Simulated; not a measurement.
**What moves the field gradients of Sr₃Ti₂O₇?**

Cell of run 1: an entry of the Crystallography Open Database (COD).

Space group I4/mmm (No. 139); a = 3.8990, c = 20.4000 Å.

| site | Wyckoff | site symmetry | x | y | z |
| --- | --- | --- | --- | --- | --- |
| Sr1 | 2b | 4/mmm | 0.0000 | 0.0000 | 0.5000 |
| Sr2 | 4e | 4mm | 0.0000 | 0.0000 | 0.3150 |
| Ti | 4e | 4mm | 0.0000 | 0.0000 | 0.0950 |
| O6 | 2a | 4/mmm | 0.0000 | 0.0000 | 0.0000 |
| O7 | 4e | 4mm | 0.0000 | 0.0000 | 0.1900 |
| O9 | 8g | 2mm. | 0.0000 | 0.5000 | 0.0950 |

One atom of each set is listed; the run and its k-mesh use a cell of 12 atoms with edges of 10.57, 10.57, 10.57 Å.

Relaxed positions (PBE, cell held):

Sr1 (0.0000, 0.0000, 0.5000)
Sr2 (0.0000, 0.0000, 0.3153)
Ti (0.0000, 0.0000, 0.0979)
O6 (0.0000, 0.0000, 0.0000)
O7 (0.0000, 0.0000, 0.1942)
O9 (0.0000, 0.5000, 0.0963)

All runs are DFT with the program (plane waves and PAW, scalar-relativistic unless spin–orbit coupling is named, Γ-centred meshes, Fermi–Dirac smearing where given) in this cell.

Run 1: PBE, atoms as given; 420 eV, 7×7×7 k-points, smearing 0.02 eV.
Run 2: PBE, atoms relaxed; 420 eV, 7×7×7 k-points, smearing 0.02 eV.
Run 3: r2SCAN, at the relaxed atoms; 500 eV, 7×7×7 k-points, smearing 0.02 eV.

```json
{"run": "1", "Sr2 V_zz (η)": "-3.10 (0.00)", "Ti V_zz (η)": "-1.77 (0.00)", "O6 V_zz (η)": "0.53 (0.00)"}
```

The results of the other runs, out of order. V_zz in 10²¹ V/m²; 3 of the 6 sets of like atoms are followed.

```
result  Sr2 V_zz (η)   Ti V_zz (η)  O6 V_zz (η)
     A  -4.60 (0.00)  0.049 (0.00)  1.56 (0.00)
     B  -4.77 (0.00)  0.066 (0.00)  1.85 (0.00)
```

Task: Which result belongs to which run?

Result: A is run 2, B is run 3. Taken one at a time, the positions of the atoms (as given or relaxed) move the tensors on these sites by up to 1.82 (largest principal value of the change, on Ti), the functional (r2SCAN with its higher cutoff) by 0.29 (O6).

Without spin–orbit coupling (the program notes it for Sr) the gradients can shift by some per cent, and by up to a factor of two, as the program warns. In run 1 the atoms aren't at the calculated equilibrium (largest force 1.1 eV/Å).

Timing: 3 timed runs behind this (inputs of 12 atoms) took 35 s to 1.7 min of wall time each, on one thread of Intel Xeon Platinum 8259CL (Skylake/Cascade Lake). Launch command: `dft run input.yaml --threads 1 --pin off --max-ram 2560MiB --backend cpu --events-out ev --progress --plain --runs-dir out`. The hosts were shared, and the program was a development build.
